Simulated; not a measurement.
The system is GaP.

```xyz
4
Lattice="3.8417 0.0000 0.0000 -1.9209 3.3270 0.0000 0.0000 0.0000 6.3329" Properties=species:S:1:pos:R:3 pbc="T T T"
Ga    0.0000    2.2180    0.0003
Ga    1.9209    1.1090    3.1668
P     0.0000    2.2180    2.3682
P     1.9209    1.1090    5.5346
```

Measurements of this composition are mostly on another form, of space group No. 216.

Base run:

```yaml
Program: an electronic-structure code
Functional: r2SCAN
Potentials_or_basis: all-electron LAPW, scalar-relativistic
Cutoff: 254 eV (chosen from the basis error)
Basis_error_allowed: 0.002 eV/atom
k_mesh: 8 × 8 × 4
Occupations: fermi-dirac, width 0.05 eV
Spin: no spin polarisation
```

Its results: band gap on the k mesh 1.74 eV, direct; pressure 0.1 GPa.

**Question.** The run is repeated on the same cell with these changes: functional from r2SCAN to PBEsol. What comes out?

**Answer.** Band gap on the k mesh 1.27 eV, direct; pressure -0.6 GPa.

r2SCAN gives the wider gap, since meta-GGAs in the generalised Kohn-Sham scheme recover part of the derivative discontinuity.

Wall-clock times with 4 atoms in the input: PBEsol band structure, 27 s; r2SCAN band structure, 31 s. They ran on 2 threads of Intel Xeon Platinum 8488C (Sapphire Rapids). The times give a sense of scale, and aren't a controlled comparison. The hosts were shared, and the program was a development build.
